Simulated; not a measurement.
TiPd2, 3 atoms in the cell. Symmetry: I4/mmm, No. 139, tetragonal system. Conventional cell: a = 3.275 Å, b = 3.275 Å, c = 8.776 Å, α = 90.00°, β = 90.00°, γ = 90.00°. Pd (site symmetry 4mm) has 5 Ti at 2.69 to 3.01 Å and 5 Pd at 2.75 to 2.83 Å as nearest neighbours. Ti (site symmetry 4/mmm) has 10 Pd at 2.69 to 3.01 Å as nearest neighbours. The cell comes from a database or a generator and needn't be the stable form of this composition.

| Property | Result |
| --- | --- |
| Program | unnamed code |
| Task | single point |
| Functional | LDA |
| Potentials or basis | built-in PAW |
| Cutoff | 420 eV (not typed: the program's choice for these potentials) |
| k mesh | 11 × 11 × 11 |
| Occupations | gaussian, width 0.05 eV |
| Spin | no spin polarisation |

Potentials or basis: built-in PAW.

The run is started by

```sh
$ dft run input.yaml --threads 2 --pin off --max-ram 5632MiB --backend cpu --events-out ev --progress --plain --runs-dir out
```

Hardware: 2 threads of Arm Neoverse N1 (shared host).

**Question.** How long does it take, and how much memory?

**Answer.** Wall time 6.3 s on 2 threads of Arm Neoverse N1, on a shared host, peak memory 0.41 GiB. Counts: scf iterations 6, plane waves 939, k points 126, bands 29.
